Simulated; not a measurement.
Input and command of a plane-wave DFT calculation:

```yaml
crystal:
  lattice:
    - [5.779, 0.0, 0.0]
    - [0.0, 6.197, 0.0]
    - [0.0, 0.0, 2.914]
  atoms:
    - { symbol: Ge, position: [0.9824, 3.8731, 0.0] }
    - { symbol: Ge, position: [4.7966, 2.3239, 0.0] }
    - { symbol: Ge, position: [1.9071, 0.7746, 1.457] }
    - { symbol: Ge, position: [3.8719, 5.4224, 1.457] }
    - { symbol: Pt, position: [0.0, 0.0, 0.0] }
    - { symbol: Pt, position: [2.8895, 3.0985, 1.457] }
basis:
  ecutwfc: 420
kpoints:
  mp_grid: { grid: [4, 4, 8] }
hamiltonian:
  xc: pbe
scf:
  occupations: { method: gaussian, width: 0.1 }
  max_iter: 79
output:
  forces: true
  stress: true
  eigenvalues: true
```

```bash
dft run input.yaml --threads 1 --pin off --max-ram 2560MiB --backend cpu --events-out ev --progress --plain --runs-dir out
```

Processor: Intel(R) Xeon(R) Processor @ 2.70GHz, 1 thread, on a host shared with other jobs.

Question: Estimate time, memory and problem size.

Answer: About 5.7 min on 1 thread of Intel(R) Xeon(R) Processor @ 2.70GHz, with other jobs on the host, peak memory 0.58 GiB. It solves 56 bands at 68 k points (the mesh reduced by the symmetry that the task leaves, which can be less than the crystal's) with about 2031 plane waves, in 20 SCF iterations.
